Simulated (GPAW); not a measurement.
# ZrNbCN (R3m) in GPAW: settings compared

Aim: see how the results for ZrNbCN move with the level of theory and the settings. Levels: LDA, PBEsol. Tasks: single point.

Everything below comes from runs of GPAW 26.7.0. Logs are shortened: lines on timing, memory, paths and dates and some standing lists are left out, and cuts for length are marked. The log counts tension as positive stress, the text compression.

## 1. The crystal as given

The structure is trigonal, space group R3m (No. 160). Conventional cell: a = 3.228 Å, b = 3.228 Å, c = 15.907 Å, α = 90.00°, β = 90.00°, γ = 120.00°. Nb (site symmetry 3m) is surrounded by 3 C at 2.23 Å and 3 N at 2.29 Å. Zr (site symmetry 3m) has 3 C at 2.30 Å and 3 N at 2.33 Å as nearest neighbours. Around N (site symmetry 3m) lie 3 Nb at 2.29 Å and 3 Zr at 2.33 Å. Around C (site symmetry 3m) lie 3 Nb at 2.23 Å and 3 Zr at 2.30 Å.

The cell comes from a database or a generator and needn't be the stable form of this composition.

## 2. Single point, LDA

run.py

```python
from ase import Atoms
from ase.dft.bandgap import bandgap
from ase.io import write
from ase.units import GPa
from gpaw import GPAW, PW

atoms = Atoms(['Nb', 'Zr', 'N', 'C'],
              cell=[[1.6140109774, 0.9318496723, 5.3024088658],
                    [-1.6140109774, 0.9318496723, 5.3024088658],
                    [0.0, -1.8636993446, 5.3024088658]],
              scaled_positions=[[0.253222, 0.253222, 0.253222],
                                [0.747649, 0.747649, 0.747649],
                                [0.502405, 0.502405, 0.502405],
                                [0.996724, 0.996724, 0.996724]],
              pbc=True)

calc = GPAW(mode=PW(600),
            xc='LDA',
            kpts={'size': (8, 8, 8), 'gamma': True},
            occupations={'name': 'fermi-dirac', 'width': 0.05},
            nbands=33,
            maxiter=120,
            txt='gpaw.txt')
atoms.calc = calc
energy = atoms.get_potential_energy()
forces = atoms.get_forces()
stress = atoms.get_stress()
calc.write('gs.gpw')
write('result.traj', atoms)
print(f'Energy: {energy:.6f} eV')
print('Forces (eV/A):')
print(forces.round(4))
print('Stress (GPa):', (stress / GPa).round(3))
print('Fermi level:', round(calc.get_fermi_level(), 4), 'eV')
print(f'Gap: {bandgap(calc)[0]:.4f} eV, direct: {bandgap(calc, direct=True)[0]:.4f} eV')
```

Potentials or basis: the program's PAW data sets (release 1.2.1) made for this functional, pw.

On the command line:

```console
$ OMP_NUM_THREADS=1 python run.py
```

gpaw.txt:

```text
__  _  _
 | _ |_)|_||  |
 |__||  | ||/\| - 26.7.0

Input parameters:
  mode=PW(ecut=600.0),
  kpts=MonkhorstPack(size=(8, 8, 8), gamma=True),
  maxiter=120,
  nbands=33,
  occupations=Occupations(name='fermi-dirac', width=0.05),
  xc=XC(name='LDA')

Diagonalizing LCAO Hamiltonian
Converting LCAO to pw mode

       C

       Zr

       N

       Nb

Atoms  # Å, Bohr magnetons
|   | symbol |         x |         y |         z |    initial magnetic moments |
|---|--------|-----------|-----------|-----------|-----------------------------|
| 0 |     Nb | -0.000000 | -0.000000 |  4.028060 | ( 0.0000,  0.0000,  0.0000) |
| 1 |     Zr | -0.000000 | -0.000000 | 11.893022 | ( 0.0000,  0.0000,  0.0000) |
| 2 |      N | -0.000000 | -0.000000 |  7.991870 | ( 0.0000,  0.0000,  0.0000) |
| 3 |      C | -0.000000 | -0.000000 | 15.855115 | ( 0.0000,  0.0000,  0.0000) |

Unit cell  # Å
| periodic |         x |         y |        z |  lengths |    angles |
|----------|-----------|-----------|----------|----------|-----------|
|      yes |  1.614011 |  0.931850 | 5.302409 | 5.620402 | 33.377212 |
|      yes | -1.614011 |  0.931850 | 5.302409 | 5.620402 | 33.377212 |
|      yes |  0.000000 | -1.863699 | 5.302409 | 5.620402 | 33.377212 |

Number of symmetries: 6
Symmetry operations  # r_c * U_cc + t_c -> r_c
|   | kind |            matrix            |
|---|------|------------------------------|
| 0 |  E   |  1, 0, 0,  0, 1, 0,  0, 0, 1 |
| 1 |  σ   |  1, 0, 0,  0, 0, 1,  0, 1, 0 |
| 2 |  σ   |  0, 1, 0,  1, 0, 0,  0, 0, 1 |
| 3 |  C3  |  0, 1, 0,  0, 0, 1,  1, 0, 0 |
| 4 |  C3  |  0, 0, 1,  1, 0, 0,  0, 1, 0 |
| 5 |  σ   |  0, 0, 1,  0, 1, 0,  1, 0, 0 |

BZ-sampling:
  Number of BZ points: 512
  Number of IBZ points: 65

  Monkhorst-Pack size: [8, 8, 8]
  Monkhorst-Pack shift: [0.0625, 0.0625, 0.0625]

K-points  # in reciprocal-cell coordinates
|     |                                coordinates |     weight |
|-----|--------------------------------------------|------------|
|   0 | (  0.00000000,   0.00000000,   0.00000000) | 0.00195312 |
|   1 | (  0.12500000,   0.00000000,  -0.12500000) | 0.01171875 |
|   2 | (  0.12500000,   0.00000000,   0.00000000) | 0.01171875 |
|   3 | (  0.12500000,   0.12500000,  -0.12500000) | 0.01171875 |
|   4 | (  0.12500000,   0.12500000,   0.00000000) | 0.01171875 |
|   5 | (  0.12500000,   0.12500000,   0.12500000) | 0.00390625 |
|   6 | (  0.25000000,  -0.12500000,  -0.12500000) | 0.01171875 |
|   7 | (  0.25000000,   0.00000000,  -0.25000000) | 0.01171875 |
|   8 | (  0.25000000,   0.00000000,  -0.12500000) | 0.02343750 |
|   9 | (  0.25000000,   0.00000000,   0.00000000) | 0.01171875 |
| ... |                                            |            |
|  64 | (  0.50000000,   0.50000000,   0.50000000) | 0.00195312 |

Plane wave coefficients: 1617
Cutoff: 600.0 eV

Spin-components: 1 (collinear spins)
Bands:           33
Projectors:      22
Spin-degeneracy: 2
Datatype:        complex128

Parallelization:
  kpt:    1
  domain: 1
  band:   1

Density:
  Valence electrons: 34.0
  Components: 1
  Grid points: [32 32 32]
  Charge: 0.0  # |e|

Potential:
  Grid points: [32 32 32]

species:
  Nb:
    name:    Niobium
    Z:       41.0
    valence: 13
    core:    28
    charge:  0.0  # [|e|]
    compensation charges:
      type: gauss
      rc: 0.40  # [Å]
      lmax: 2
    cutoffs:
      filter: 2.35  # [Å]
      core: 1.51  # [Å]
    projectors
    | kind |    occ | energy [eV] | rcut [Å] |
    |------|--------|-------------|----------|
    |   4s |  2.000 |     -58.430 |    1.323 |
    |   5s |  1.000 |      -4.193 |    1.323 |
    |   4p |  6.000 |     -34.616 |    1.323 |
    |   5p |  0.000 |      -1.221 |    1.323 |
    |   4d |  4.000 |      -3.208 |    1.244 |
    |    d |        |      24.003 |    1.244 |

    Using partial waves for Nb as LCAO basis

  Zr:
    name:    Zirconium
    Z:       40.0
    valence: 12
    core:    28
    charge:  0.0  # [|e|]
    compensation charges:
      type: gauss
      rc: 0.40  # [Å]
      lmax: 2
    cutoffs:
      filter: 2.39  # [Å]
      core: 1.59  # [Å]
    projectors
    | kind |    occ | energy [eV] | rcut [Å] |
    |------|--------|-------------|----------|
    |   4s |  2.000 |     -54.491 |    1.323 |
    |   5s |  2.000 |      -4.587 |    1.323 |
    |   4p |  6.000 |     -32.510 |    1.334 |
    |   5p |  0.000 |      -1.548 |    1.334 |
    |   4d |  2.000 |      -3.736 |    1.244 |
    |    d |        |      23.475 |    1.244 |

    Using partial waves for Zr as LCAO basis

  N:
    name:    Nitrogen
    Z:       7.0
    valence: 5
    core:    2
    charge:  0.0  # [|e|]
    compensation charges:
      type: gauss
      rc: 0.18  # [Å]
      lmax: 2
    cutoffs:
      filter: 1.11  # [Å]
      core: 0.96  # [Å]
    projectors
    | kind |    occ | energy [eV] | rcut [Å] |
    |------|--------|-------------|----------|
    |   2s |  2.000 |     -18.420 |    0.603 |
    |   2p |  3.000 |      -7.237 |    0.529 |
    |    s |        |       8.791 |    0.603 |
    |    p |        |      19.974 |    0.529 |
    |    d |        |       0.000 |    0.577 |

    Using partial waves for N as LCAO basis

  C:
    name:    Carbon
    Z:       6.0
    valence: 4
    core:    2
    charge:  0.0  # [|e|]
    compensation charges:
      type: gauss
      rc: 0.20  # [Å]
      lmax: 2
    cutoffs:
      filter: 1.14  # [Å]
      core: 1.14  # [Å]
    projectors
    | kind |    occ | energy [eV] | rcut [Å] |
    |------|--------|-------------|----------|
    |   2s |  2.000 |     -13.639 |    0.635 |
    |   2p |  2.000 |      -5.414 |    0.635 |
    |    s |        |      13.573 |    0.635 |
    |    p |        |      21.797 |    0.635 |
    |    d |        |       0.000 |    0.635 |

    Using partial waves for C as LCAO basis

Reference energy: -204071.769735  # eV

eigensolver:
  PPCG
  Converge bands: occupied
  niter=2

density mixing:
  MSR1-Mixer
  Pratt-step length: 0.05
  Maximum mixing coefficient: 0.75
  Old densities: 10
  SVD Regularization: 0.005
  Good broyden scale: 1.0
  Trust region scale: 1.0
  Backstep threshold: 4.0
  History deletion threshold: 6.0
  Fourier metric: weight=20.0, sigma=0.015

occupation numbers:
  Fermi-Dirac:
    width: 0.0500  # eV

poisson solver:
  ecut: 4800.0  # eV

xc functional:
  name: None

convergence criteria:
- Maximum [total energy] change in last 3 cyles: 0.0005 eV / valence electron
- Maximum integral of absolute [dens]ity change: 0.0001 electrons / valence electron
- Maximum integral of absolute [eigenst]ate change: 4e-08 eV^2 / valence electron
maximum number of iterations: 120

SCF iterations
|iter     | |      energy | eigst |  dens |
|---------|-|-------------|-------|-------|
|iter:   1| |  -50.459985 | +0.20 |       |
|iter:   2| |  -48.189211 | -1.65 | -0.80 |
|iter:   3| |  -43.801399 | -0.80 | -0.86 |
|iter:   4| |  -43.750855 | -2.55 | -1.56 |
|iter:   5| |  -43.744341 | -2.96 | -1.78 |
|iter:   6| |  -43.743220c| -3.90 | -2.48 |
|iter:   7| |  -43.741548c| -4.38 | -2.58 |
|iter:   8| |  -43.741542c| -5.73 | -3.20 |
|iter:   9| |  -43.741533c| -6.43 | -3.70 |
|iter:  10| |  -43.741533c| -7.32 | -3.99 |
|iter:  11| |  -43.741533c| -8.19c| -4.46c|

Converged in 11 steps
Energy contributions relative to reference atoms: (reference = -204071.769735)

Energy contributions:
  Kinetic:           9.904654
  Coulomb:         -18.876711
  Zero:              0.167504
  External:          0.000000
  Xc:              -34.930530
  Entropy:          -0.012899
  Spinorbit:         0.000000
  ----------------------------
  Free energy:     -43.747982
  Extrapolated:    -43.741533

dipole moment: (0.000000, -0.000000, 31.195390)  # |e|*Ang

Fermi level: 12.149
Eigenvalues  # (at kpt = [0.000, 0.000, 0.000])
| band index |      eig [eV] | occ [0-2] |
|------------|---------------|-----------|
|          0 |       -43.545 |     2.000 |
|        ... |               |           |
|         11 |         7.058 |     2.000 |
|         12 |         7.058 |     2.000 |
|         13 |        10.680 |     2.000 |
|         14 |        10.816 |     2.000 |
|         15 |        10.816 |     2.000 |
|         16 |        11.431 |     2.000 |
[... 8 lines left out ...]
|         25 |        18.324 |     0.000 |
|         26 |        20.420 |     0.000 |
|        ... |               |           |
|         32 |        34.644 |     0.000 |

No gap
No difference between direct/indirect transitions

Forces  # eV/Ang
|        x |        y |        z |
|----------|----------|----------|
|  0.00000 | -0.00000 | -0.05802 |  # Nb   0
| -0.00000 | -0.00000 |  0.04866 |  # Zr   1
|  0.00000 |  0.00000 |  0.03440 |  # N    2
|  0.00000 |  0.00000 | -0.02569 |  # C    3

Stress tensor  # eV/Ang^3
|        x |         y |        z |
|----------|-----------|----------|
| 0.126816 | -0.000000 | 0.000000 |
| 0.000000 |  0.126816 | 0.000000 |
| 0.000000 |  0.000000 | 0.127883 |

# Writing to gs.gpw (mode='')
```

It took 2 min on 1 thread of Arm Neoverse V2, shared host; peak memory 0.29 GiB.

What came out:

* Free energy: -43.7480 eV
* Pressure: -20.4 GPa
* Largest force: 0.058 eV/Å
* Band gap on the k mesh: none (metal or under the smearing width)

Forces in eV/Å, atoms in the order of the input:
```
Nb   0.000  0.000 -0.058
Zr   0.000  0.000  0.049
N    0.000  0.000  0.034
C    0.000  0.000 -0.026
```

Levels at points of the mesh, in eV from the Fermi level:
```
           k point  band 14  band 15  band 16  band 17  band 18  band 19  band 20  band 21
(0.00, 0.00, 0.00)    -1.47    -1.33    -1.33    -0.72    -0.72    -0.65     1.10     1.10
(0.50, 0.00, 0.00)    -4.38    -3.90    -3.29    -0.93     0.36     2.21     2.68     4.26
(0.50, 0.50, 0.00)    -3.73    -3.49    -2.05    -1.97     2.07     2.41     2.83     3.18
(0.50, 0.50, 0.50)    -4.37    -3.30    -3.30     0.08     0.08     0.54     1.22     1.58
```

Caveat: the cutoff is short for stress and forces, so pressures can be off by a GPa or more; so large a pressure means that the cell lies far from this level's equilibrium, or that cutoff or potentials fall short; the program warned that so skewed a cell can give wrong results.

## 3. Single point, PBEsol

run.py, as its differences from that of step 2:

```diff
@@ -4,3 +4,5 @@
 from ase.units import GPa
-from gpaw import GPAW, PW
+from gpaw import GPAW, PW, setup_paths
+
+setup_paths.insert(0, '.')
 
@@ -17,3 +19,3 @@
 calc = GPAW(mode=PW(600),
-            xc='LDA',
+            xc='PBEsol',
             kpts={'size': (8, 8, 8), 'gamma': True},
```

Potentials or basis: PAW data sets generated in the run's folder for this functional, pw.

On the command line:

```console
$ gpaw-setup -f PBEsol C N Nb Zr
$ OMP_NUM_THREADS=1 python run.py
```

Run time: 1.8 min. Hardware: 1 thread of Arm Neoverse V2, shared host; peak memory 0.29 GiB.

Results (log left out):

| Item | Value |
| --- | --- |
| Free energy | -42.0180 eV |
| Pressure | -14.9 GPa |
| Largest force | 0.077 eV/Å |
| Band gap on the k mesh | none (metal or under the smearing width) |

Forces on the atoms (eV/Å):
```
Nb   0.000  0.000 -0.077
Zr   0.000  0.000  0.057
N    0.000  0.000  0.019
C    0.000  0.000 -0.001
```

Stress tensor (GPa, compression positive):
```
-14.89   0.00   0.00
  0.00 -14.89   0.00
  0.00   0.00 -15.05
```

Levels at points of the mesh, in eV from the Fermi level:
```
           k point  band 13  band 14  band 15  band 16  band 17  band 18  band 19  band 20  band 21  band 22
(0.00, 0.00, 0.00)    -5.09    -1.46    -1.33    -1.33    -0.72    -0.72    -0.64     1.11     1.11     2.94
(0.50, 0.00, 0.00)    -4.77    -4.38    -3.93    -3.30    -0.94     0.37     2.22     2.70     4.28     4.44
(0.50, 0.50, 0.00)    -5.11    -3.76    -3.51    -2.06    -1.98     2.08     2.43     2.85     3.20     4.32
(0.50, 0.50, 0.50)    -4.37    -4.37    -3.30    -3.30     0.08     0.08     0.53     1.20     1.59     1.59
```

Caveat: the cutoff is short for stress and forces, so pressures can be off by a GPa or more; the program warned that so skewed a cell can give wrong results.
